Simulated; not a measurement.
A plane-wave DFT run (scalar-relativistic PAW potentials unless the input names others): input and command.

```yaml
crystal:
  lattice:
    - [2.7587113972, 0.0, 0.0]
    - [-1.3793556986, 2.3891141517, 0.0]
    - [0.0, 0.0, 4.7808587382]
  atoms:
    - { symbol: Pt, position: [0.6666666667, 0.3333333333, 0.75] }
    - { symbol: Pt, position: [0.3333333333, 0.6666666667, 0.25] }
basis:
  ecutwfc: 420
  ecutrho_ratio: 1
kpoints:
  mp_grid: { grid: [18, 18, 10] }
hamiltonian:
  xc: pbe
scf:
  occupations: { method: gaussian, width: 0.1 }
  max_iter: 80
output:
  forces: true
  eigenvalues: true
  stress: true
```

```bash
dft run input.yaml --threads 1 --pin off --max-ram 2560MiB --backend cpu --events-out ev --progress --plain --runs-dir out
```

Abridged log:
```
Basis set: ecut = 420 eV, 597 PW (Γ), exchange–correlation on 32×32×48 points (8 copies of the dense FFT grid, shifted against one another)
Bands: 22, of which v1, the nominal top of the filled ones, is band 18 counted from 1 (17 counted from 0)
Symmetry: 24 space group operations
k-points: 222 of 3240
SCF iter   1: F=—  HF=-25046.109620 eV  |F-HF|=—  |Δ(HF+E_count)|=         —  Δρ=8.63e-3  dr2=6.79e-3  ethr=1.77e-3  ⟨swp⟩=4.9  Hψ=18565  notcnv=0
SCF iter   2: F=—  HF=-25046.112005 eV  |F-HF|=—  |Δ(HF+E_count)|=   2.39e-3  Δρ=4.53e-3  dr2=2.00e-3  ethr=1.89e-5  ⟨swp⟩=2.3  Hψ=9417  notcnv=0
SCF iter   3: F=—  HF=-25046.112480 eV  |F-HF|=—  |Δ(HF+E_count)|=   4.75e-4  Δρ=5.76e-4  dr2=5.58e-5  ethr=5.56e-6  ⟨swp⟩=2.5  Hψ=9001  notcnv=0
SCF iter   4: F=—  HF=-25046.112580 eV  |F-HF|=—  |Δ(HF+E_count)|=   9.98e-5  Δρ=1.08e-4  dr2=2.61e-6  ethr=1.55e-7  ⟨swp⟩=2.7  Hψ=7493  notcnv=0
SCF iter   5: F=—  HF=-25046.112581 eV  |F-HF|=—  |Δ(HF+E_count)|=   4.54e-7  Δρ=2.72e-5  dr2=1.63e-7  ethr=7.26e-9  ⟨swp⟩=2.0  Hψ=8832  notcnv=0
SCF iter   6: F=-25046.112581 eV  HF=-25046.112581 eV  |F-HF|=9.20e-10  |Δ(HF+E_count)|=   1.49e-8  Δρ=7.81e-6  dr2=1.32e-8  ethr=2.78e-10  ⟨swp⟩=4.0  Hψ=16112  notcnv=0
SCF 1 converged in 6 iterations: F = -25046.112581 eV  dr2 = 1.32e-8
SCF converged after 6 iterations
Free energy (F): -25046.112581 eV
Harris-Foulkes:  -25046.112581 eV  (|F-HF|=9.20e-10)
Internal energy: -25046.093630 eV  (E = F + TS)
E sigma→0 (E₀):  -25046.103106 eV
Entropy (-TS):   -0.018950 eV (-9.475 meV/atom)
Fermi energy:    22.064895 eV
--- Forces (eV/Å), atoms counted from 1 ---
  atom   1  Pt     0.00000000     0.00000000     0.00000000
  atom   2  Pt     0.00000000     0.00000000     0.00000000
--- Stress (GPa, compression-positive) ---
        4.402942       0.000000       0.000000
        0.000000       4.402942       0.000000
        0.000000       0.000000       5.338001
  P = ⅓ Tr σ = 4.7146 GPa (47.146 kbar)
```

Task: Find the fault.

Result: The fault is a density cutoff too low for products of the waves, which reach up to 4 times the waves' cutoff (basis.ecutrho_ratio: not typed → 1, the first being the value of the sound run). Setting it back cures it. The log, from which this was withheld above, says: «Warning: basis.ecutrho_ratio = 1 (ecutrho = 420 eV) is below the records' recommended 1680 eV» «settings of this run that can trade accuracy for cost: basis.ecutrho_ratio < 4. Do not mix this run's numbers with those of runs without the same settings; the input reference describes each key» The run converged all the same, with an energy at zero smearing 94.63 meV/atom below the reference's, pressure 4.71 GPa, largest force 0.000 eV/Å, no gap on the mesh, so convergence alone doesn't show that an input is right. A reference run on usual settings, whose relaxation ended at this geometry, converged, and the end of its own relaxation has pressure 0.00 GPa, largest force 0.000 eV/Å, no gap on the mesh.

It took 2.7 s on 1 thread of AMD EPYC 9R45 96-Core Processor (Zen 5), on a shared host, peak memory 0.5 GiB.